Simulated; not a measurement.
Crystal: In2Te3.

```
Te In
1.0
     2.17410    1.25522    9.78902
    -2.17410    1.25522    9.78902
     0.00000   -2.51043    9.78902
Te In
3 2
Direct
  0.00000 0.00000 0.00000
  0.78551 0.78551 0.78551
  0.21449 0.21449 0.21449
  0.40071 0.40071 0.40071
  0.59929 0.59929 0.59929
```

Measurements of this composition are mostly on another form, of space group No. 44.

| Property | Result |
| --- | --- |
| Program | unnamed code |
| Task | single point |
| Functional | PBE |
| Potentials or basis | built-in PAW |
| Cutoff | 420 eV (not typed: the program's choice for these potentials) |
| k mesh | 7 × 7 × 7 |
| Occupations | fermi-dirac, width 0.05 eV |
| Spin | no spin polarisation |

On this cell: pressure -0.2 GPa; largest force 0.040 eV/Å; band gap on the k mesh none (metal or under the smearing width).

The same run follows on a disturbed copy (atoms moved at random, drawn with an rms of 0.05 Å):

```xyz
5
Lattice="2.1741 1.2552 9.7890 -2.1741 1.2552 9.7890 0.0000 -2.5104 9.7890" Properties=species:S:1:pos:R:3 pbc="T T T"
Te   -0.0229   -0.0746   -0.0522
Te    0.0135   -0.0307   23.1508
Te   -0.0354   -0.0106    6.3344
In   -0.0395    0.0291   11.7557
In    0.0368    0.0042   17.6477
```

What does the disturbed cell give?

The energy (extrapolated to zero smearing) moves by +9.8 meV/atom; pressure -0.4 GPa; largest force 0.459 eV/Å; band gap on the k mesh none (metal or under the smearing width).

Forces on the atoms (eV/Å):
```
Te  -0.008 -0.028  0.311
Te  -0.120  0.142 -0.419
Te   0.228  0.046 -0.053
In   0.138 -0.109  0.304
In  -0.237 -0.051 -0.144
```

Stress tensor (GPa, compression positive):
```
-0.42  0.20 -0.37
 0.20 -0.27  0.17
-0.37  0.17 -0.60
```

Of two timed runs behind this (PBE single point; inputs of 5 atoms), the shorter took 6.8 s of wall time and the longer 44 s, on 2 threads of Arm Neoverse V2. Launch command: `dft run input.yaml --threads 2 --pin off --max-ram 5120MiB --backend cpu --events-out ev --progress --plain --runs-dir out`. The hosts were shared with other jobs. The program was a development build.
